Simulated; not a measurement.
# ZrO2 (P2_1/c): settings compared, part 2 of 2

Earlier steps stand in the parts before.

### Step 3. Single point, r2SCAN+rVV10, 11.03 Å³/atom (volume scaled by 0.94)

input.yaml reads:

```yaml
crystal:
  lattice:
    - [5.0435949979, 0.0, 0.0]
    - [0.0, 5.0961008134, 0.0]
    - [-0.8304556868, 0.0, 5.1478805149]
  atoms:
    - { symbol: Zr, position: [0.2762, 0.4603, 0.709] }
    - { symbol: Zr, position: [0.7238, 0.9603, 0.791] }
    - { symbol: Zr, position: [0.7238, 0.5397, 0.291] }
    - { symbol: Zr, position: [0.2762, 0.0397, 0.209] }
    - { symbol: O, position: [0.0694, 0.1685, 0.8463] }
    - { symbol: O, position: [0.9306, 0.6685, 0.6537] }
    - { symbol: O, position: [0.9306, 0.8315, 0.1537] }
    - { symbol: O, position: [0.0694, 0.3315, 0.3463] }
    - { symbol: O, position: [0.449, 0.7441, 0.9792] }
    - { symbol: O, position: [0.551, 0.2441, 0.5208] }
    - { symbol: O, position: [0.551, 0.2559, 0.0208] }
    - { symbol: O, position: [0.449, 0.7559, 0.4792] }
hamiltonian:
  xc: r2scan
  pseudopotentials: { kind: paw }
  dispersion: rvv10
kpoints:
  mp_grid: { grid: [5, 5, 5] }
scf:
  occupations: { method: fermi_dirac, width: 0.05 }
output:
  forces: true
  stress: true
  eigenvalues: true
```

Potentials or basis: built-in PAW.

On the command line:

```
$ dft run input.yaml --threads 2 --pin off --max-ram 5120MiB --backend cpu --events-out ev --progress --plain --runs-dir out
```

Wall time 24 s (2 threads of Arm Neoverse V2, shared host); peak memory 0.98 GiB.

The run converged. Its results:

| Quantity | Value |
| --- | --- |
| Free energy | -21344.6330 eV |
| Pressure | 17.3 GPa |
| Largest force | 0.425 eV/Å |
| Band gap on the k mesh | 4.41 eV, indirect (least direct gap 4.44 eV) |

Caveat: odd divisions of the mesh miss points on the zone boundary, where band edges often lie, so the gap on the mesh can be too wide; the PAW data sets come from PBE, with cores solved anew for the run's functional, which leaves a small shift of forces and pressure.

### Step 4. Single point, r2SCAN+rVV10, 11.26 Å³/atom (volume scaled by 0.96)

Changes to input.yaml since step 3:

```diff
@@ -2,5 +2,5 @@
   lattice:
-    - [5.0435949979, 0.0, 0.0]
-    - [0.0, 5.0961008134, 0.0]
-    - [-0.8304556868, 0.0, 5.1478805149]
+    - [5.0791144428, 0.0, 0.0]
+    - [0.0, 5.1319900297, 0.0]
+    - [-0.836304159, 0.0, 5.184134389]
   atoms:
@@ -30 +30,5 @@
   eigenvalues: true
+  write_density: true
+  write_potential: true
+  elf: true
+  volumetric_format: npy
```

On the command line:

```
$ dft run input.yaml --threads 2 --pin off --max-ram 5120MiB --backend cpu --events-out ev --progress --plain --runs-dir out
```

Run time: 31 s. Hardware: 2 threads of Arm Neoverse V2, shared host; peak memory 0.98 GiB.

Results (log left out):

- Free energy: -21344.8796 eV
- Pressure: 10.9 GPa
- Largest force: 0.279 eV/Å
- Band gap on the k mesh: 4.32 eV, indirect (least direct gap 4.37 eV)

Caveat: odd divisions of the mesh miss points on the zone boundary, where band edges often lie, so the gap on the mesh can be too wide; the PAW data sets come from PBE, with cores solved anew for the run's functional, which leaves a small shift of forces and pressure.

### Step 5. Single point, r2SCAN+rVV10, 11.50 Å³/atom (volume scaled by 0.98)

Changes to input.yaml since step 4:

```diff
@@ -2,5 +2,5 @@
   lattice:
-    - [5.0791144428, 0.0, 0.0]
-    - [0.0, 5.1319900297, 0.0]
-    - [-0.836304159, 0.0, 5.184134389]
+    - [5.1141439252, 0.0, 0.0]
+    - [0.0, 5.1673841829, 0.0]
+    - [-0.8420719561, 0.0, 5.2198881698]
   atoms:
```

On the command line:

```
$ dft run input.yaml --threads 2 --pin off --max-ram 5120MiB --backend cpu --events-out ev --progress --plain --runs-dir out
```

It took 29 s on 2 threads of Arm Neoverse V2, shared host; peak memory 0.99 GiB.

The run converged. Its results:

* Free energy: -21345.0200 eV
* Pressure: 5.2 GPa
* Largest force: 0.158 eV/Å
* Band gap on the k mesh: 4.24 eV, indirect (least direct gap 4.29 eV)

Caveat: odd divisions of the mesh miss points on the zone boundary, where band edges often lie, so the gap on the mesh can be too wide; the PAW data sets come from PBE, with cores solved anew for the run's functional, which leaves a small shift of forces and pressure.

### Step 6. Single point, r2SCAN+rVV10, 11.73 Å³/atom

Changes to input.yaml since step 5:

```diff
@@ -2,5 +2,5 @@
   lattice:
-    - [5.1141439252, 0.0, 0.0]
-    - [0.0, 5.1673841829, 0.0]
-    - [-0.8420719561, 0.0, 5.2198881698]
+    - [5.1487, 0.0, 0.0]
+    - [0.0, 5.2023, 0.0]
+    - [-0.8477618041, 0.0, 5.2551587544]
   atoms:
@@ -30,5 +30 @@
   eigenvalues: true
-  write_density: true
-  write_potential: true
-  elf: true
-  volumetric_format: npy
```

Potentials or basis: built-in PAW.

On the command line:

```
$ dft run input.yaml --threads 2 --pin off --max-ram 5120MiB --backend cpu --events-out ev --progress --plain --runs-dir out
```

It took 23 s on 2 threads of Arm Neoverse V2, shared host; peak memory 0.99 GiB.

The run converged. Its results:

* Free energy: -21345.0645 eV
* Pressure: 0.0 GPa
* Largest force: 0.113 eV/Å
* Band gap on the k mesh: 4.16 eV, indirect (least direct gap 4.21 eV)

Caveat: odd divisions of the mesh miss points on the zone boundary, where band edges often lie, so the gap on the mesh can be too wide; the PAW data sets come from PBE, with cores solved anew for the run's functional, which leaves a small shift of forces and pressure.

### Step 7. Single point, r2SCAN+rVV10, 11.96 Å³/atom (volume scaled by 1.02)

Changes to input.yaml since step 6:

```diff
@@ -2,5 +2,5 @@
   lattice:
-    - [5.1487, 0.0, 0.0]
-    - [0.0, 5.2023, 0.0]
-    - [-0.8477618041, 0.0, 5.2551587544]
+    - [5.1827983447, 0.0, 0.0]
+    - [0.0, 5.2367533219, 0.0]
+    - [-0.8533762843, 0.0, 5.2899621445]
   atoms:
@@ -30 +30,5 @@
   eigenvalues: true
+  write_density: true
+  write_potential: true
+  elf: true
+  volumetric_format: npy
```

On the command line:

```
$ dft run input.yaml --threads 2 --pin off --max-ram 5120MiB --backend cpu --events-out ev --progress --plain --runs-dir out
```

Run time: 29 s. Hardware: 2 threads of Arm Neoverse V2, shared host; peak memory 0.98 GiB.

It converged, with:

| Item | Value |
| --- | --- |
| Free energy | -21345.0226 eV |
| Pressure | -4.7 GPa |
| Largest force | 0.181 eV/Å |
| Band gap on the k mesh | 4.08 eV, indirect (least direct gap 4.14 eV) |

Caveat: odd divisions of the mesh miss points on the zone boundary, where band edges often lie, so the gap on the mesh can be too wide; the PAW data sets come from PBE, with cores solved anew for the run's functional, which leaves a small shift of forces and pressure.

### Step 8. Single point, r2SCAN+rVV10, 12.20 Å³/atom (volume scaled by 1.04)

Changes to input.yaml since step 7:

```diff
@@ -2,5 +2,5 @@
   lattice:
-    - [5.1827983447, 0.0, 0.0]
-    - [0.0, 5.2367533219, 0.0]
-    - [-0.8533762843, 0.0, 5.2899621445]
+    - [5.2164538224, 0.0, 0.0]
+    - [0.0, 5.2707591665, 0.0]
+    - [-0.858917844, 0.0, 5.3243135106]
   atoms:
@@ -30,5 +30 @@
   eigenvalues: true
-  write_density: true
-  write_potential: true
-  elf: true
-  volumetric_format: npy
```

On the command line:

```
$ dft run input.yaml --threads 2 --pin off --max-ram 5120MiB --backend cpu --events-out ev --progress --plain --runs-dir out
```

Wall time 24 s (2 threads of Arm Neoverse V2, shared host); peak memory 0.99 GiB.

It converged, with:

- Free energy: -21344.9028 eV
- Pressure: -8.9 GPa
- Largest force: 0.281 eV/Å
- Band gap on the k mesh: 4.00 eV, indirect (least direct gap 4.06 eV)

Caveat: odd divisions of the mesh miss points on the zone boundary, where band edges often lie, so the gap on the mesh can be too wide; the PAW data sets come from PBE, with cores solved anew for the run's functional, which leaves a small shift of forces and pressure.

### Step 9. Single point, r2SCAN+rVV10, 12.43 Å³/atom (volume scaled by 1.06)

Changes to input.yaml since step 8:

```diff
@@ -2,5 +2,5 @@
   lattice:
-    - [5.2164538224, 0.0, 0.0]
-    - [0.0, 5.2707591665, 0.0]
-    - [-0.858917844, 0.0, 5.3243135106]
+    - [5.2496805388, 0.0, 0.0]
+    - [0.0, 5.3043317861, 0.0]
+    - [-0.8643888058, 0.0, 5.3582272499]
   atoms:
```

Potentials or basis: built-in PAW.

On the command line:

```
$ dft run input.yaml --threads 2 --pin off --max-ram 5120MiB --backend cpu --events-out ev --progress --plain --runs-dir out
```

It took 25 s on 2 threads of Arm Neoverse V2, shared host; peak memory 1 GiB.

Results (log left out):

* Free energy: -21344.7128 eV
* Pressure: -12.7 GPa
* Largest force: 0.382 eV/Å
* Band gap on the k mesh: 3.93 eV, indirect (least direct gap 3.99 eV)

Caveat: odd divisions of the mesh miss points on the zone boundary, where band edges often lie, so the gap on the mesh can be too wide; the PAW data sets come from PBE, with cores solved anew for the run's functional, which leaves a small shift of forces and pressure.

### Step 10. Equation of state, r2SCAN+rVV10

This step only gathers the single runs of the series.

Results:

| Quantity | Value |
| --- | --- |
| Equilibrium volume | 11.73 Å³/atom |
| Bulk modulus at fixed shape and positions | 246 GPa |
| Pressure derivative of the bulk modulus | 4.2 |

Energy against volume, from the lowest point:
```
volume (Å³/atom)  energy (meV/atom)
          11.026              35.96
          11.261              15.40
          11.495               3.71
          11.730               0.00
          11.965               3.49
          12.199              13.47
          12.434              29.30
```

Caveat: the cell was scaled at fixed shape and fractional positions, which overstates the stiffness of a crystal with free parameters, most of all of layers and chains; the PAW data sets were made with another functional, which shifts forces and pressure a little.

### Step 11. Against experiment

Step 2. A measured gap of ZrO2 is 5.83 eV (direct; quoted in “The Role of Oxygen Vacancies in Phase Transition and the Optical Absorption Properties within Nanocrystalline ZrO2”, 2024, pmc:11173411); the calculated 3.67 eV misses it by -2.16 eV. Spin-orbit coupling on Zr is left out. The value is that of PBE, without temperature or zero-point motion. Semilocal functionals fall short of measured gaps as a rule.
